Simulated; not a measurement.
An input for the program (ReOs):

Contents of run.py:

```python
import json

import ase.io
import numpy as np
from ase.calculators.calculator import CalculationFailed, Calculator
from ase.stress import full_3x3_to_voigt_6_stress
from ase.units import GPa
from ase.optimize import LBFGS
from ase.filters import StrainFilter

import dft as az

class DftCalculator(Calculator):
    implemented_properties = ["energy", "free_energy", "forces", "stress", "magmom"]

    def calculate(self, atoms, properties, system_changes):
        super().calculate(atoms, properties, system_changes)
        structure = atoms.copy()
        structure.set_constraint()
        structure.set_momenta(None)
        structure.set_masses(None)
        outcome = (
            az.Crystal.from_ase(structure)
            .calculation()
            .basis(xc_grid=2)
            .kpoints(11, 11, 6)
            .functional("rpbe")
            .pseudopotentials(kind="paw")
            .scf(tolerance=2e-10)
            .occupations(method="ismear0", width=0.01)
            .forces()
            .stress()
            .run(threads=2)
        )
        if not outcome.report["converged"]:
            raise CalculationFailed("SCF not converged")
        report = outcome.report
        self.results = {
            "free_energy": report["lagrangian_ev"],
            "energy": report["lagrangian_ev"],
            "forces": np.array(report["forces_ev_ang"]),
            "stress": -GPa * full_3x3_to_voigt_6_stress(report["stress_gpa"]),
            "magmom": report["magnetization_mub"],
        }

np.set_printoptions(precision=5, suppress=True, linewidth=110)
atoms = ase.io.read("ReOs.xyz")
atoms.calc = DftCalculator()
LBFGS(StrainFilter(atoms)).run(fmax=0.03, steps=30)
print(f"final energy {atoms.get_potential_energy():.6f} eV, volume {atoms.get_volume() / len(atoms):.4f} A^3/atom")
print("stress (GPa)", atoms.get_stress() / GPa)
print("cell (A)", atoms.cell[:], "scaled positions", atoms.get_scaled_positions(wrap=False), sep="\n")
```

The input ReOs.xyz:

```xyz
2
Lattice="2.7573303527 0.0000000000 0.0000000000 -1.3786651764 2.3879181321 0.0000000000 0.0000000000 0.0000000000 4.3824281800" Properties=species:S:1:pos:R:3 pbc="T T T"
Os     0.0000000000      0.0000000000      0.0000000000
Re     1.3786651765      0.7959727106      2.1912140900
```

Potentials or basis: built-in PAW.

The run is started by

```bash
$ python run.py
```

**Question.** What does the program do with it?

**Answer.** The run stopped without a result. It printed:

Output:

```text
Traceback (most recent call last):
  File "run.py", line 51, in <module>
  File "run.py", line 31, in calculate
  [frames inside libraries left out]
dft.errors.InputError: .occupations('ismear0'): not one of fermi_dirac, gaussian, methfessel_paxton, cold, fixed, tetrahedron, tetrahedron_uncorrected, explicit  [scf.occupations.method]
```

Timing: the RPBE cell relaxation behind this (2 atoms in its input) lasted 0.48 s of wall time on 2 threads of Intel Xeon 6975P-C (Granite Rapids). The host was shared, so the time is rough. The program was a development build.
